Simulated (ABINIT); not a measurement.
BaF2 (Frankdicksonite):

```
Ba F
1.0
     0.00000    3.10005    3.10005
     3.10005    0.00000    3.10005
     3.10005    3.10005    0.00000
Ba F
1 2
Direct
  0.00000 0.00000 0.00000
  0.75000 0.75000 0.75000
  0.25000 0.25000 0.25000
```

Base run:

```yaml
Program: ABINIT 10.8.3 (patched build)
Functional: r2SCAN
Potentials_or_basis: JTH PAW PBE v2.0
Cutoff: 762 eV
k_mesh: 6 × 6 × 6
Occupations: fermi-dirac, width 0.05 eV
Spin: no spin polarisation
```

Its results: band gap on the k mesh 7.37 eV, indirect (least direct gap 7.44 eV); pressure 0.2 GPa.

Task: The run is repeated on the same cell with these changes: k mesh from 6 × 6 × 6 to 3 × 3 × 3. What comes out?

Result: Band gap on the k mesh 7.43 eV, indirect (least direct gap 7.44 eV); pressure 0.2 GPa.

Caveats: some runs use coarse meshes; this set's barium file shifts pressures by 1.5 GPa and gaps by 0.1 eV against other sets; the PAW data sets were made with another functional, which shifts forces and pressure a little; spin-orbit coupling is left out, which moves the levels of the heavy elements.

A k mesh can miss the band edges.

Time and hardware: of two timed runs behind this (r2SCAN single point; inputs of 3 atoms), the shorter took 33 s of wall time and the longer 84 s, on one thread of Arm Neoverse V1. Launch command: `abinit run.abi > log 2>&1`. The hosts were shared, so the times are rough.
